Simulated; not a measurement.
Structure: RbBiS2 (R-3m) from a database structure, at its r2SCAN minimum. It is trigonal, R-3m (No. 166); conventional cell a = 4.160 Å, c = 23.130 Å, 28.88 Å³ an atom. Rb is surrounded by 6 S at 3.32 Å; Bi is surrounded by 6 S at 2.86 Å; S is surrounded by 3 Bi at 2.86 Å and 3 Rb at 3.32 Å.

```
Rb Bi S
1.0
     2.07976    1.20075    7.71003
    -2.07976    1.20075    7.71003
     0.00000   -2.40150    7.71003
Rb Bi S
1 1 2
Direct
  0.50000 0.50000 0.50000
  0.00000 0.00000 0.00000
  0.73392 0.73392 0.73392
  0.26608 0.26608 0.26608
```

The questions ask for values computed with a plane-wave code on this geometry. Calculated for a static, non-magnetic cell.

Given (8×8×8 mesh): The LDA gap is indirect, 1.23 eV (T–H₂ (0.76 of the way from T) to T), below the direct gap of 1.61 eV at T.

(1) What does PBE give for the gap (8×8×8 mesh)?

(2) How does the gap change from LDA to PBE+SOC (8×8×8)?

(3) What does G0W0@PBE with 344 empty bands, a screening cutoff of 120 eV and a 4×4×4 mesh give?

(4) Roughly how does the cost of the LDA run (8×8×8) compare with r2SCAN's (8×8×8)?

(5) Going by these computed values, what does each step up buy?

## Answers

(1) With PBE the valence top lies at T–H₂ (0.70 of the way from T) and the conduction bottom at T, 1.38 eV higher; the smallest vertical gap, at T, is 1.76 eV. The gap differs by +0.15 eV from LDA's.

(2) The PBE+SOC gap is indirect, 0.93 eV (T–H₂ (0.76 of the way from T) to T), below the direct gap of 1.31 eV at T. Spin-orbit coupling itself accounts for -0.45 eV. The gap differs by -0.30 eV from LDA's.

(3) 2.00 eV (the shift on the mesh added to PBE's least gap). G0W0 moves the gap on the mesh from 1.37 eV (PBE) to 1.99 eV (T–H₂ (0.79 of the way from T) to T). Renormalisation factors Z lie between 0.72 and 0.80. No extrapolation in bands, cutoff or mesh was made for G0W0.

(4) About 0.4 times as much (22 core-seconds against 60 core-seconds, on 2 threads of Arm Neoverse N1, on a shared host).

(5) Taking G0W0@PBE (344 empty bands, 120 eV, 4×4×4), 2.00 eV, as the yardstick (a computed one, not at the basis limit), r2SCAN comes nearest, -0.32 eV off; G0W0 itself took about 27 times r2SCAN's cost. The others: PBE -0.62, LDA -0.77 eV. The yardstick's own error is a tenth of an eV or more. For gaps to 0.1 eV, spin-orbit coupling (up to 0.46 eV here) has to be included. Among these functionals the gap stays indirect.

Only the levels marked +SOC include spin-orbit coupling.

Where an edge lies off the special points, it is a point of the mesh or the k point where a search put PBE's edge or least direct gap, reused for the other functionals, whose own edges may lie a little apart.
